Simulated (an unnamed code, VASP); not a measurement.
## MoSe2 in VASP and in the unnamed code

```
Se Mo
1.0
     3.28232    0.00000    0.00000
    -1.64116    2.84257    0.00000
     0.00000    0.00000   32.69704
Se Mo
2 1
Direct
  0.33333 0.66667 0.44877
  0.33333 0.66667 0.55123
  0.66667 0.33333 0.50000
```

Alike in both runs: task single point; functional HSE06; k mesh 9 × 9 × 1; no spin polarisation.

|  | VASP | unnamed code |
| --- | --- | --- |
| version | VASP 6.6.1 | unnamed code |
| potentials or method | VASP PAW PBE potentials, release 64 (Se, Mo_sv) | scalar-relativistic, plane waves, PAW |
| plane-wave cutoff (eV) | 520 | 420 |
| occupations | gaussian, width 0.01 eV | fixed |
| valence electrons in the cell | 26 | 46 |

|  | VASP | unnamed code | unnamed code less VASP |
| --- | --- | --- | --- |
| gap on the k mesh at the Fermi level (eV) | 2.01 | 2.02 | +0.002 |
| least direct gap on the mesh (eV) | 2.01 | 2.02 | +0.002 |

The two sets of potentials don't hold the same shells in valence. The unnamed code warned: «xc_potential_rough_in_thin_density».

Cost of the runs:

- unnamed code: 243 s of wall time on 2 threads of an Intel Xeon Platinum 8375C (Ice Lake), started by `dft run input.yaml --threads 2 --pin off --max-ram 5120MiB --backend cpu --events-out ev --progress --plain --runs-dir out`.

Each time is that of a single run on a shared host, so it is rough. A run may also have computed things that aren't shown. The unnamed code was a development build. These times show the scale of the cost.
